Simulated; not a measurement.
**Li₃Sb: which shells make which states**

```xyz
4
Lattice="0.0000 3.2795 3.2795 3.2795 0.0000 3.2795 3.2795 3.2795 0.0000" Properties=species:S:1:pos:R:3 pbc="T T T"
Li    3.2795    3.2795    3.2795
Li    1.6398    1.6398    1.6398
Li    4.9192    4.9192    4.9192
Sb    0.0000    0.0000    0.0000
```

Atoms are numbered in the order listed.

The cell comes from COD entry 1011380, which wasn't checked; take it as a given geometry. It is an old determination, and later ones may differ.

Spin–orbit coupling is left out, though it moves levels of the heavy atoms by tenths of an eV or more.

The calculation used an electronic-structure code, DFT, LDA, all-electron LAPW, scalar-relativistic.

Sampling and basis: a Γ-centred 11×11×11 k mesh, Fermi–Dirac smearing of 0.08 eV, basis error target 0.5 meV/atom, no spin polarisation.

Weights are projections on a minimal set of Löwdin-orthogonalised atomic shells, summed over atoms of an element; the rest lies outside that basis, and weights on diffuse cation s shells are inflated where empty shells are missing from it. Energies are in eV from the valence-band top.

Points: U (0.625, 0.250, 0.625), W (0.500, 0.250, 0.750).

```json
{"state": "U, -8.45 eV", "character": "?"}
{"state": "U, -3.03 eV", "character": "Sb 5p 70 %, Li 2s 28 %"}
{"state": "U, -2.90 eV", "character": "Sb 5p 70 %, Li 2s 28 %"}
{"state": "U, -1.77 eV", "character": "?"}
{"state": "W, -8.43 eV", "character": "Sb 5s 99 %"}
{"state": "W, -2.81 eV (×2)", "character": "?"}
{"state": "W, -2.47 eV", "character": "?"}
```

Question: Fill in "character" for the row "W, -2.81 eV (×2)".

Answer: Sb 5p 75 %, Li 2s 23 %.

Question: Fill in "character" for the row "U, -8.45 eV".

Answer: Sb 5s 95 %.

Question: What belongs in the row "U, -1.77 eV", column "character"?

Answer: Sb 5p 91 %.

Question: Fill in "character" for the row "W, -2.47 eV".

Answer: Sb 5p 68 %, Li 2s 30 %.

Cost: the run behind this (4 atoms in its input) took 12 s of wall time on one thread of Intel Xeon 6975P-C (Granite Rapids), with a peak memory of 0.38 GiB. Command: `dft run input.yaml --threads 1 --pin off --max-ram 4096MiB --backend cpu --events-out ev --progress --plain --runs-dir out`. The host was shared with other jobs. The program was a development build.
